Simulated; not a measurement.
**Charge transition levels of the Al on the Si site in Si, term by term**

All numbers below come from DFT PBE, scalar-relativistic, plane waves, PAW. Settings: 420 eV cutoff, 2×2×2 k-mesh, shifted by half a step, Gaussian smearing of 0.01 eV, collinear spin in charge 0 alone.

Host crystal, relaxed:

```yaml
crystal:
  lattice:
    - [0.00000, 2.73505, 2.73505]
    - [2.73505, 0.00000, 2.73505]
    - [2.73505, 2.73505, 0.00000]
  atoms:
    - { symbol: Si, position: [0.75000, 0.75000, 0.75000] }
    - { symbol: Si, position: [0.50000, 0.50000, 0.50000] }
```

The Al on the Si site was set at (0.750, 0.750, 0.750) of the host cell, in a supercell of 32 sites (655 Å³), relaxed at fixed cell in each charge q, from a start with the atoms near it displaced at random. The host's Kohn–Sham gap is 0.61 eV and its static dielectric constant 13.0 (mean). For each charge: the supercell's free energy over the neutral one with q electrons exchanged at the valence band top, F(q) − F(0) + qE_v; the image-charge term; and the term that aligns the potential far from the defect with the host's.

```csv
q,F(q) − F(0) + qE_v (eV),image charge (eV),alignment (eV)
0,0.000,0.000,0.000
-1,-0.410,0.184,-0.023
```

Add the terms and find the levels between neighbouring charges, ε(q/q′) = [A(q′) − A(q)]/(q − q′), with and without the two corrections.

A(q): 0.000 eV for 0, -0.249 eV for -1.
| level | corrected (eV over E_v) | uncorrected (eV) |
| --- | --- | --- |
| (0/-1) | -0.25 | -0.41 |

As a check, a point charge in a simple cubic cell of this volume has q²αe²/(2εL) = 0.181 q² eV (e² = 14.40 eV Å, α = 2.837, L = 8.68 Å); the shape of the real cell can change it somewhat. The term grows as q², so it pushes donor levels down and acceptor levels up. The program doubts the alignment for q = -1, so levels beside it are uncertain by about that term.

Which of these charges is lowest with the Fermi level at the valence band top, at mid-gap and at the conduction band bottom?

The line A(q) + qE_F that lies lowest gives the charge: -1 at E_F = 0.00 eV, -1 at E_F = 0.30 eV, -1 at E_F = 0.61 eV. (0/-1) falls outside this Kohn–Sham gap, so the change of charge isn't reached within it; the real gap is usually wider and may hold a localised level, while a level that comes from a carrier in the host's bands only marks the band edge and moves with it. In charge 0 the cell has partly filled levels, from a carrier spread over the host's bands, a defect level that the small cell broadens into a band, or a degenerate defect level, so the levels beside it are doubtful. In charge 0 the extra carrier may sit in the host's bands, sampled away from their edge; a term of -0.25 eV would put the level beside it at that edge (it also undoes corrections that don't apply to a spread carrier) and isn't included above. Charges beyond those computed could lie lower near the band edges.

The neutral defect forms at 1.26 eV with atoms taken from and returned to the elements. What are the formation energies at those three Fermi levels, and what share of sites would hold the defect at 1200 K with E_F at mid-gap, if the host still stood at that temperature?

E_f = E_f(0) + A(q) + qE_F = 1.01, 0.71, 0.40 eV. In the dilute limit the share is exp(−E_f/k_BT) = exp(−0.709/0.1034) = 1.1×10⁻³, leaving out degeneracy and vibrational entropy. Both elements stand at their elemental potentials, a limit that the host or competing compounds often put out of reach. The small cell and the narrow Kohn–Sham gap leave errors of tenths of an eV or more, which change the share by orders of magnitude.

Cost: 3 runs of about 13 core-minutes in all, on Arm Neoverse V2 (shared hosts).